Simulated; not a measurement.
# HBr: single point with PBE

HBr:

```
Br H
1.0
     3.06000   -2.72000    0.00000
     3.06000    2.72000    0.00000
     0.00000    0.00000    5.61400
Br H
2 2
Direct
  0.75700 0.25929 0.50010
  0.23359 0.75683 0.01194
  0.93661 0.07145 0.32382
  0.08120 0.92840 0.81736
```

The cell isn't the ideal one: atoms moved at random, drawn with an rms of 0.05 Å.

* Program: an electronic-structure code
* Task: single point
* Functional: PBE
* Potentials or basis: built-in PAW
* Cutoff: 420 eV (not typed: the program's choice for these potentials)
* k mesh: 7 × 7 × 5
* Occupations: fermi-dirac, width 0.05 eV
* Spin: no spin polarisation

| Item | Value |
| --- | --- |
| Pressure | 2.7 GPa |
| Largest force | 1.177 eV/Å |
| Band gap on the k mesh | 4.70 eV, direct |

Forces in eV/Å, atoms in the order of the input:
```
Br   0.009  0.793  0.869
Br  -0.025 -0.793  0.809
H   -0.024 -0.780 -0.840
H    0.040  0.781 -0.838
```

Stress tensor (GPa, compression positive):
```
 1.06  0.11 -0.05
 0.11  3.30  0.16
-0.05  0.16  3.69
```

Levels at points of the mesh, in eV from the valence-band top:
```tsv
k point	band 4	band 5	band 6	band 7	band 8	band 9	band 10	band 11	band 12
(0.00, 0.00, 0.00)	-4.03	-0.60	-0.51	-0.47	0.00	4.70	6.13	6.99	8.20
```

Wall time 7.5 s on 2 threads of Arm Neoverse V1 (shared host), peak memory 0.44 GiB.

Caveat: odd divisions of the mesh miss points on the zone boundary, where band edges often lie, so the gap on the mesh can be too wide. A k mesh can miss the band edges.
